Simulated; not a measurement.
The system is CuO.

```
Cu O
1.0
     0.00000   -2.11656   -2.11656
    -2.11656    0.00000   -2.11656
     2.11656    2.11656   -4.23312
Cu O
2 2
Direct
  0.50389 0.47699 0.48801
  0.00389 0.97699 0.98801
  0.74611 0.77301 0.76199
  0.24611 0.27301 0.26199
```

The cell comes from a database or a generator and needn't be the stable form of this composition.

```yaml
Program: an electronic-structure code
Task: relaxation of cell and atoms
Functional: PBE
Dispersion: D3(BJ)
Potentials_or_basis: built-in PAW
Cutoff: "420 eV (not typed: the program's choice for these potentials)"
k_mesh: 10 × 10 × 6
Occupations: fermi-dirac, width 0.05 eV
Spin: no spin polarisation
```

At the start: volume 9.48 Å³/atom.

Task: Where does the relaxation end?

Result: It ends after 8 steps and the volume is 9.29 Å³/atom (-2.1 %); space group Fm-3m (No. 225, to 0.05 Å).

Step by step:
```csv
step,energy change (eV),largest force (eV/Å),volume (Å³)
1,0.0000,1.1971,37.93
2,-0.0786,0.9988,37.65
3,-0.2424,0.0106,37.28
4,-0.2438,0.0002,37.09
5,-0.2436,0.0002,37.17
6,-0.2400,0.0002,37.17
7,-0.2401,0.0001,37.15
8,-0.2400,0.0001,37.15
```

Final structure:
```cif
data_structure
_symmetry_space_group_name_H-M 'P 1'
_symmetry_Int_Tables_number 1
_cell_length_a 2.9712
_cell_length_b 2.9711
_cell_length_c 5.1481
_cell_angle_alpha 73.301
_cell_angle_beta 73.303
_cell_angle_gamma 60.057
_cell_volume 37.15
loop_
_atom_site_label
_atom_site_type_symbol
_atom_site_fract_x
_atom_site_fract_y
_atom_site_fract_z
_atom_site_occupancy
Cu1 Cu 0.50000 0.50000 0.50000 1
Cu2 Cu 0.00000 0.00000 0.00000 1
O1 O 0.75000 0.75000 0.75000 1
O2 O 0.25000 0.25000 0.25000 1
```

Caveat: the plane-wave basis is chosen anew once the cell has moved, so the energies of steps on either side of that aren't comparable; the pressure holds a Pulay correction of +0.8 GPa for the finite cutoff; the run has no spin polarisation; pairwise dispersion overbinds metals, which lowers pressure and volume.

The PBE+D3(BJ) cell relaxation behind this (4 atoms in its input) needed 2.5 min of wall time on 2 threads of Arm Neoverse V1, with a peak memory of 0.55 GiB. The command was `dft run input.yaml --threads 2 --pin off --max-ram 5632MiB --backend cpu --events-out ev --progress --plain --runs-dir out`. The host was shared, and the program was a development build.
